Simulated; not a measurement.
Here is a calculation.

Contents of input.yaml:

```yaml
crystal:
  lattice:
    - [0.0, 2.838190747, 2.838190747]
    - [2.838190747, 0.0, 2.838190747]
    - [2.838190747, 2.838190747, 0.0]
  atoms:
    - { symbol: Lu, position: [0.5, 0.5, 0.5] }
    - { symbol: As, position: [0.0, 0.0, 0.0] }
kpoints:
  mp_grid: { grid: [8, 8, 8] }
scf:
  occupations: { method: fermi_dirac, width: 0.05 }
hamiltonian:
  xc: blyp
  dispersion: d3bj
  pseudopotentials: { kind: all_electron, lapw: { basis_error: 0.001 } }
output:
  forces: true
  stress: true
relax:
  f_tol: 0.01
  max_steps: 60
  cell: {}
```

Potentials or basis: all-electron LAPW, scalar-relativistic.

Run with:

```sh
$ dft run input.yaml --threads 1 --pin off --max-ram 3072MiB --backend cpu --events-out ev --progress --plain --runs-dir out
```

(1) Predict the relaxed volume.

(2) What does it give for the relaxed cell?

(3) Estimate the space group after relaxing (to 0.05 Å).

Results:

(1) 22.14 Å³/atom.

(2) a = 3.971 Å, b = 3.971 Å, c = 3.971 Å, α = 60.00°, β = 60.00°, γ = 60.00°.

(3) Fm-3m (No. 225).

Timing: the BLYP+D3(BJ) cell relaxation behind this (2 atoms in its input) took 30 s on one thread of Arm Neoverse V2, with a peak memory of 0.34 GiB. The host was shared, so the time is rough. The program was a development build.
